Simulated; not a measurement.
The calculation used an electronic-structure code, DFT PBE, scalar-relativistic, plane waves, PAW.

Plane waves to 420 eV, a k mesh through Γ of 6×6×6 on the computed 4-atom cell and Gaussian smearing (0.02 eV); no spin polarisation.

```xyz
4
Lattice="4.5540 0.0000 0.0000 0.0000 4.5540 0.0000 0.0000 0.0000 5.1303" Properties=species:S:1:pos:R:3 pbc="T T T"
K     2.2770    2.2770    2.5652
Ag    0.0000    0.0000    0.0000
C     0.0000    0.0000    3.2464
C     0.0000    0.0000    1.8839
```

Question: Is this geometry at equilibrium? Which atom feels the largest force?

Answer: It isn't. Atom 3 (C) feels (0.00, 0.00, -8.77) eV/Å, 8.775 eV/Å in size, and symmetry-related atoms feel the same size.

Question: Give all forces and the stress.

Answer:
```tsv
atom	Fx	Fy	Fz
K1	0.000	0.000	0.000
Ag2	0.000	0.000	0.000
C3	0.000	0.000	-8.775
C4	0.000	0.000	8.775
```
Stress (GPa, compression positive):
```
-1.19  0.00  0.00
 0.00 -1.19  0.00
 0.00  0.00  2.28
```

The PBE single point behind this (4 atoms in its input) took 5 s of wall time on one thread (processor not recorded). The command was `dft run input.yaml --threads 1 --pin off --max-ram 1331MiB --backend cpu --events-out ev --progress --plain --runs-dir out`. The program was a development build.
